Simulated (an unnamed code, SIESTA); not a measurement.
Given: the input of a run of SIESTA 5.4.2 on ZrSnTe. Atoms were shifted at random by some hundredths of an Å from the given cell, which wasn't relaxed again for these runs. The cell comes from a database or a generator and needn't be the stable form of this composition.

Contents of ZrSnTe.fdf:

```
SystemName                      ZrSnTe
SystemLabel                     ZrSnTe
NumberOfSpecies                 3
NumberOfAtoms                   6
%block ChemicalSpeciesLabel
  1  52 Te
  2  50 Sn
  3  40 Zr
%endblock ChemicalSpeciesLabel

LatticeConstant                 1.0 Ang
%block LatticeVectors
     4.0970792600     0.0000000000     0.0000000000
     0.0000000000     4.0970792600     0.0000000000
     0.0000000000     0.0000000000     8.7858365800
%endblock LatticeVectors
AtomicCoordinatesFormat         Fractional
%block AtomicCoordinatesAndAtomicSpecies
     0.0126500000     0.4931240000     0.3801820000  1  Te
     0.5038590000     0.0005510000     0.6218330000  1  Te
     0.5004430000     0.5035520000    -0.0008450000  2  Sn
     0.0115960000     0.0043670000     0.0025630000  2  Sn
    -0.0103500000     0.4952830000     0.7316080000  3  Zr
     0.4975290000     0.0129400000     0.2690670000  3  Zr
%endblock AtomicCoordinatesAndAtomicSpecies

%block kgrid.MonkhorstPack
    7   0   0  0.0
    0   7   0  0.0
    0   0   3  0.0
%endblock kgrid.MonkhorstPack
XC.Functional                   GGA
XC.Authors                      PBEsol
PAO.BasisSize                   DZP
PAO.EnergyShift                 0.003 Ry
Mesh.Cutoff                     800 Ry
OccupationFunction              FD
ElectronicTemperature           0.05 eV
MaxSCFIterations                120
SCF.MustConverge                false
SCF.Mixer.Method                Pulay
SCF.Mixer.Weight                0.25
SCF.Mixer.History               8
SCF.DM.Tolerance                5.0e-05
SCF.H.Tolerance                 1.0e-03 eV
WriteForces                     true
Charge.Mulliken                 end
%block PAO.Basis
  Te 4
  n=5 0 2
    5.613 0.000
  n=5 1 2
    7.253 0.000
  n=4 2 2
    3.260 0.000
  n=5 2 1
    7.253
  Sn 4
  n=5 0 2
    6.406 0.000
  n=5 1 2
    8.599 0.000
  n=4 2 2
    3.767 0.000
  n=5 2 1
    8.599
  Zr 5
  n=4 0 2
    3.497 0.000
  n=5 0 2
    8.986 0.000
  n=4 1 2
    4.065 0.000
  n=5 1 1
    8.986
  n=4 2 2
    7.326 0.000
%endblock PAO.Basis
```

Potentials or basis: PseudoDojo 0.4 standard (PBEsol files), converted to PSML, two zetas on semicore shells, DZP (energy shift 0.003 Ry; two zetas on semicore shells).

Command:

```sh
$ siesta < ZrSnTe.fdf > ZrSnTe.out 2>&1
```

Problem. Set up the same calculation for the unnamed code. Potentials or basis there: all-electron LAPW, scalar-relativistic.

Solution. As run (cutoffs and basis follow the program's own potentials, and thresholds, step limits or extra output files can differ):

Contents of input.yaml:

```yaml
crystal:
  lattice:
    - [4.09707926, 0.0, 0.0]
    - [0.0, 4.09707926, 0.0]
    - [0.0, 0.0, 8.78583658]
  atoms:
    - { symbol: Te, position: [0.01265, 0.493124, 0.380182] }
    - { symbol: Te, position: [0.503859, 0.000551, 0.621833] }
    - { symbol: Sn, position: [0.500443, 0.503552, -0.000845] }
    - { symbol: Sn, position: [0.011596, 0.004367, 0.002563] }
    - { symbol: Zr, position: [-0.01035, 0.495283, 0.731608] }
    - { symbol: Zr, position: [0.497529, 0.01294, 0.269067] }
kpoints:
  mp_grid: { grid: [7, 7, 3] }
scf:
  occupations: { method: fermi_dirac, width: 0.05 }
hamiltonian:
  xc: pbesol
  pseudopotentials: { kind: all_electron, lapw: { basis_error: 0.001 } }
output:
  forces: true
  stress: true
  eigenvalues: true
  populations: true
```

Potentials or basis: all-electron LAPW, scalar-relativistic.

Launch:

```bash
$ dft run input.yaml --threads 4 --pin off --max-ram 12288MiB --backend cpu --events-out ev --progress --plain --runs-dir out
```

Both were run:

|  | SIESTA | unnamed code |
| --- | --- | --- |
| Pressure | -2.0 GPa | -3.1 GPa |
| Largest force | 0.717 eV/Å | 0.633 eV/Å |

Where the unnamed code's input types no cutoff or centring, it takes its own default and a Γ-centred mesh.

Pressure is positive in compression.

Wall times with 6 atoms in the input: PBEsol single point in the unnamed code, 2 min on 4 threads of Arm Neoverse V2. The hosts were shared, and the unnamed code was a development build.
